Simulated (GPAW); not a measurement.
Write an ASE script for GPAW 26.7.0 that does the following.

| Property | Result |
| --- | --- |
| Task | single point |
| Functional | TB-mBJ |
| Potentials or basis | GPAW PAW data sets for LDA (gpaw-data 1.2.1) |
| Cutoff | 800 eV |
| Basis | pw |
| k mesh | 6 × 6 × 8 |
| Occupations | fermi-dirac, width 0.05 eV |
| Spin | no spin polarisation |
| Maxiter | 150 |

CaF2:

```
CELL_PARAMETERS angstrom
3.74957 0.00000 0.00000
0.00000 3.74957 0.00000
0.00000 0.00000 3.02289
ATOMIC_POSITIONS crystal
Ca 0.00000 0.00000 0.50000
F 0.50000 0.00000 0.00000
F 0.00000 0.50000 0.00000
```

The cell comes from a database or a generator and needn't be the stable form of this composition.

One way to write it, as run:

run.py

```python
from ase import Atoms
from ase.dft.bandgap import bandgap
from ase.io import write
from gpaw import GPAW, PW

atoms = Atoms(['Ca', 'F', 'F'],
              cell=[[3.749573, 0.0, 0.0],
                    [0.0, 3.749573, 0.0],
                    [0.0, 0.0, 3.022894]],
              scaled_positions=[[0.0, 0.0, 0.5],
                                [0.5, 0.0, 0.0],
                                [0.0, 0.5, 0.0]],
              pbc=True)

calc = GPAW(mode=PW(800),
            xc='TB09',
            kpts={'size': (6, 6, 8), 'gamma': True},
            occupations={'name': 'fermi-dirac', 'width': 0.05},
            nbands=22,
            convergence={'density': 1e-05, 'energy': 1e-05},
            eigensolver='cg',
            maxiter=150,
            txt='gpaw.txt')
atoms.calc = calc
energy = atoms.get_potential_energy()
calc.write('gs.gpw')
write('result.traj', atoms)
print('Fermi level:', round(calc.get_fermi_level(), 4), 'eV')
print(f'Gap: {bandgap(calc)[0]:.4f} eV, direct: {bandgap(calc, direct=True)[0]:.4f} eV')
```

Potentials or basis: GPAW PAW data sets for LDA (gpaw-data 1.2.1), pw.

Launch:

```console
$ OMP_NUM_THREADS=1 python run.py
```

It gave:

The band gap on the k mesh is 7.14 eV, indirect (least direct gap 7.63 eV).

Caveat: a model potential gives levels but no total energy.

Run time: 100 s on 1 thread of Arm Neoverse V2, on a shared host, peak memory 0.26 GiB.
